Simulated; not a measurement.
BiF3: a run of the program with trial settings.

```yaml
crystal:
  lattice:
    - [0.0, 2.89265, 2.89265]
    - [2.89265, 0.0, 2.89265]
    - [2.89265, 2.89265, 0.0]
  atoms:
    - { symbol: Bi, position: [0.0, 0.0, 0.0] }
    - { symbol: F, position: [0.5, 0.5, 0.5] }
    - { symbol: F, position: [0.25, 0.25, 0.25] }
    - { symbol: F, position: [0.75, 0.75, 0.75] }
basis:
  ecutwfc: 270
kpoints:
  mp_grid: { grid: [4, 4, 4] }
hamiltonian:
  xc: pbe
scf:
  occupations: { method: gaussian, width: 0.1 }
  convergence: { dr2_threshold: "1e-8 eV" }
output:
  forces: true
  stress: true
  eigenvalues: true
```

Command:

```bash
dft run input.yaml --threads 1 --pin off --max-ram 1331MiB --backend cpu --events-out ev --progress --plain --runs-dir out
```

From the log (HF is the Harris–Foulkes energy, dr2 the density residual in eV):

```text
Warning: basis.ecutwfc = 270 eV is below the records' recommended 420 eV, and the density's cutoff is lower with it unless basis.ecutrho_ratio is high enough to keep the records' density cutoff: compare with a run at a higher cutoff
Warning: output.stress: scf.convergence.dr2_threshold = 1e-8 eV is looser than the 4e-10 eV advised for a printed stress (1e-10 eV for each atom of the cell: 4). What an SCF threshold leaves in a stress goes as its square root, and in the free energy as the threshold itself …
Pseudopotential: Bi, paw, valence charge 15, recommended cutoff 420 eV (normal)
Pseudopotential: F, paw, valence charge 7, recommended cutoff 420 eV (normal)
Crystal: 4 atoms, lattice volume = 48.408 Å³
Basis set: ecut = 270 eV, 531 PW (Γ), exchange–correlation on 48×48×48 points (8 copies of the dense FFT grid, shifted against one another)
Bands: 22, of which v1, the nominal top of the filled ones, is band 18 counted from 1 (17 counted from 0)
Symmetry: 48 space group operations
Space group: Fm-3m (ITA 225), of the structure as read, at distance tolerance 3.6e-5 Å
k-points: 8 of 64
Initial density: superposition of atomic densities, corrected by the library's trained network
SCF iter   1: HF=-14816.607080 eV  Δρ=6.27e-2  dr2=4.93e-1
SCF iter   2: HF=-14816.470613 eV  Δρ=2.00e-2  dr2=3.26e-2
SCF iter   3: HF=-14816.476641 eV  Δρ=4.99e-3  dr2=2.45e-3
SCF iter   4: HF=-14816.478288 eV  Δρ=3.50e-4  dr2=3.13e-5
SCF iter   5: HF=-14816.478111 eV  Δρ=8.65e-5  dr2=1.99e-6
SCF iter   6: HF=-14816.478108 eV  Δρ=6.70e-6  dr2=8.88e-9
SCF iter   7: F=-14816.478108 eV  HF=-14816.478108 eV  Δρ=1.25e-6  dr2=3.64e-10
SCF 1 converged in 7 iterations: F = -14816.478108 eV  dr2 = 3.64e-10
SCF converged after 7 iterations
Free energy (F): -14816.478108 eV
E sigma→0 (E₀):  -14816.478108 eV
Fermi energy:    10.274779 eV
--- Forces (eV/Å), atoms counted from 1 ---
  atom   1  Bi    -0.00000000     0.00000000    -0.00000000
  atom   2  F      0.00000000    -0.00000000     0.00000000
  atom   3  F      0.00000000    -0.00000000    -0.00000000
  atom   4  F      0.00000000    -0.00000000    -0.00000000
--- Stress (GPa, compression-positive) ---
       -0.387236       0.000000      -0.000000
       -0.000000      -0.387236      -0.000000
       -0.000000       0.000000      -0.387236
  P = ⅓ Tr σ = -0.3872 GPa (-3.872 kbar)
```

The inputs are trials, many of them unsound on purpose. Their numbers show the effect of the settings and aren't properties of the material.

Cost: of two timed runs behind this (PBE single point; inputs of 4 atoms), the shorter took 3.5 s of wall time and the longer 4.5 s, on one thread (processor not recorded). The program was a development build.
